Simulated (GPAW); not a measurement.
Here is a GPAW 26.7.0 calculation.

Contents of run.py:

```python
from ase.dft.bandgap import bandgap
from ase.io import read, write
from ase.units import GPa
from gpaw import GPAW, PW

atoms = read('POSCAR')

calc = GPAW(mode=PW(450),
            xc='RPBE',
            kpts={'size': (7, 7, 7), 'gamma': True},
            occupations={'name': 'fermi-dirac', 'width': 0.05},
            setups={'Zr': ':d,6.2'},
            nbands=19,
            maxiter=120,
            txt='gpaw.txt')
atoms.calc = calc
energy = atoms.get_potential_energy()
forces = atoms.get_forces()
stress = atoms.get_stress()
calc.write('gs.gpw')
write('result.traj', atoms)
print(f'Energy: {energy:.6f} eV')
print('Forces (eV/A):')
print(forces.round(4))
print('Stress (GPa):', (stress / GPa).round(3))
print('Fermi level:', round(calc.get_fermi_level(), 4), 'eV')
print(f'Gap: {bandgap(calc)[0]:.4f} eV, direct: {bandgap(calc, direct=True)[0]:.4f} eV')
```

File POSCAR:

```
ZrS
1.0
    0.0000000000      2.6250000000      2.6250000000
    2.6250000000      0.0000000000      2.6250000000
    2.6250000000      2.6250000000      0.0000000000
Zr S
1 1
Direct
    0.0000000000      0.0000000000      0.0000000000
    0.5000000000      0.5000000000      0.5000000000
```

Potentials or basis: the program's PAW data sets (release 1.2.1) made for this functional, pw.

Command:

```bash
$ OMP_NUM_THREADS=1 python run.py
```

(1) Predict the band gap on the k mesh.

(2) What does it give for the pressure?

## Answers

(1) none (metal or under the smearing width).

(2) 8.6 GPa.

Caveat: the cutoff is short for stress and forces, so pressures can be off by a GPa or more; U without spin polarisation on a metal has little footing.

Run time: a run of the RPBE+U single point behind this (2 atoms in its input) took 7.3 s (wall time) on one thread of Arm Neoverse V1. The host was shared with other jobs, which can slow a run.
